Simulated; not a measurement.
# LaC6N9, one structure, two calculations

Cell: a Materials Project structure (computed, not necessarily an observed phase), atoms as given.

Space group Cmcm (No. 63); a = 7.9737, b = 11.6931, c = 10.3524 Å.

```csv
site,Wyckoff,site symmetry,x,y,z
La,4c,m2m,0.5000,0.7846,0.2500
C3,8g,..m,0.6412,0.9156,0.7500
C4,16h,1,0.6419,0.6451,0.9491
N15,16h,1,0.2757,0.1360,0.9039
N17,4c,m2m,0.5000,0.9709,0.7500
N19,8g,..m,0.7730,0.8719,0.7500
N23,8f,m..,0.5000,0.3409,0.5085
```

One atom of each set is listed; the run and its k-mesh use a cell of 32 atoms with edges of 7.08, 7.08, 10.35 Å.

First run. Level of theory: DFT, PBE, plane waves and PAW, scalar-relativistic, 420 eV cutoff, Γ-centred 4×4×3 k-points, Fermi–Dirac smearing 0.02 eV.

```json
{"site": "La", "V_zz (10²¹ V/m²)": "-10.76", "η": "0.31"}
{"site": "C3", "V_zz (10²¹ V/m²)": "-2.37", "η": "0.24"}
{"site": "C4", "V_zz (10²¹ V/m²)": "-2.37", "η": "0.15"}
{"site": "N15", "V_zz (10²¹ V/m²)": "-3.28", "η": "0.81"}
{"site": "N17", "V_zz (10²¹ V/m²)": "7.67", "η": "0.57"}
{"site": "N19", "V_zz (10²¹ V/m²)": "-3.02", "η": "0.98"}
{"site": "N23", "V_zz (10²¹ V/m²)": "7.57", "η": "0.52"}
```

Second run. The same atoms and settings, except that spin–orbit coupling is included (fully relativistic PAW files).

(1) Given the first result, estimate the second.

Answers

(1) 

```json
{"site": "La", "V_zz": "-10.80", "η": "0.30", "change of V_zz": "-0.04"}
{"site": "C3", "V_zz": "-2.37", "η": "0.24", "change of V_zz": "0.00"}
{"site": "C4", "V_zz": "-2.37", "η": "0.15", "change of V_zz": "0.00"}
{"site": "N15", "V_zz": "-3.28", "η": "0.81", "change of V_zz": "0.00"}
{"site": "N17", "V_zz": "7.67", "η": "0.57", "change of V_zz": "0.00"}
{"site": "N19", "V_zz": "-3.02", "η": "0.98", "change of V_zz": "0.00"}
{"site": "N23", "V_zz": "7.57", "η": "0.52", "change of V_zz": "0.00"}
```

The largest change of V_zz is on La, from -10.76 to -10.80.

The largest force is 0.4 eV/Å, so the atoms aren't at the calculated equilibrium and relaxing them would move these values.

Run times: of two timed runs behind this (inputs of 32 atoms), the shorter took 1.9 min of wall time and the longer 31 min, on one thread of Arm Neoverse V1. Launch command: `dft run input.yaml --threads 1 --pin off --max-ram 3072MiB --backend cpu --events-out ev --progress --plain --runs-dir out`. The hosts were shared, so the times are rough. The program was a development build.
